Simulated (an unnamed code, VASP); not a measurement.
# InGaAs2: VASP beside the unnamed code

```xyz
4
Lattice="2.1559 1.2447 7.0358 -2.1559 1.2447 7.0358 0.0000 -2.4894 7.0358" Properties=species:S:1:pos:R:3 pbc="T T T"
In    0.0000    0.0000   13.1892
As    0.0000    0.0000   10.4610
As    0.0000    0.0000    0.1003
Ga    0.0000    0.0000    2.6340
```

Change from the starting cell: volume scaled by 1.06.

Alike in both runs: task single point; functional PBEsol; k mesh 7 × 7 × 7; occupations fermi-dirac, width 0.05 eV; no spin polarisation.

|  | VASP | unnamed code |
| --- | --- | --- |
| version | VASP 6.6.1 | unnamed code |
| potentials or method | VASP PAW PBE potentials, release 64 (In_d, As, Ga_d) | unnamed-code PAW |
| plane-wave cutoff (eV) | 520 | 420 |
| valence electrons in the cell | 36 | 56 |

```tsv
	VASP	unnamed code	unnamed code less VASP
gap on the k mesh at the Fermi level (eV)	none	none	-
pressure (GPa)	-5.0	-5.1	-0.07
rms of the force components (eV/Å)	0.019	0.020	+0.0006
```

Atom by atom the forces differ by 0.001 eV/Å (rms over components). A gap of «none» marks a metal or a gap that the smearing closes. The two sets of potentials don't hold the same shells in valence.

Caveats: the PAW data sets were made with another functional, which shifts forces and pressure a little (VASP); the PAW data sets come from PBE, with cores solved anew for the run's functional, which leaves a small shift of forces and pressure (unnamed code).

How long it took:

|  | VASP | unnamed code |
| --- | --- | --- |
| wall time | not given | 9.2 s |
| run on | 1 core | 1 thread |
| processor | Intel Xeon 6975P-C (Granite Rapids) | Intel Xeon at 2.3 GHz |
| launch command | `mpirun -np 1 vasp_std > vasp.out` | `dft run input.yaml --threads 1 --pin off --max-ram 3584MiB --backend cpu --events-out ev --progress --plain --runs-dir out` |

Each run was timed once on a shared host, so it is rough. A run may also have computed things that aren't shown. The unnamed code was a development build. These times show the scale of the cost.
